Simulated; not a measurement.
TePtSe:

```
CELL_PARAMETERS angstrom
3.90767 0.00000 0.00000
-1.95383 3.38414 0.00000
0.00000 0.00000 5.34241
ATOMIC_POSITIONS crystal
Pt 0.33333 0.66667 0.99249
Te 0.00000 0.00000 0.25261
Se 0.66667 0.33333 0.75490
```

The cell comes from a database or a generator and needn't be the stable form of this composition.

Base run:

```yaml
Program: an electronic-structure code
Functional: PBEsol
Potentials_or_basis: all-electron LAPW, scalar-relativistic
Cutoff: 273 eV
Density_cutoff: 1091 eV
Basis_error_allowed: 0.002 eV/atom
k_mesh: 8 × 8 × 5
Occupations: fermi-dirac, width 0.05 eV
Spin: no spin polarisation
```

Its results: pressure -2.4 GPa; largest force 0.108 eV/Å.

Problem. The run is repeated on the same cell with these changes: potentials or basis from all-electron LAPW, scalar-relativistic to all-electron LAPW, non-relativistic. What comes out?

Solution. Pressure 5.7 GPa; largest force 1.199 eV/Å.

Caveats: relativity is left out, which matters for the heavier elements (some runs); forces of over 1 eV/Å show positions far from the minimum, so gaps and moduli don't describe the material at rest (some runs).

Not every run made on this cell is shown here.

Run times: of two timed runs behind this (PBEsol band structure; inputs of 3 atoms), the shorter took 36 s of wall time and the longer 44 s, on 2 threads of Arm Neoverse V2. The hosts were shared with other jobs. The program was a development build.
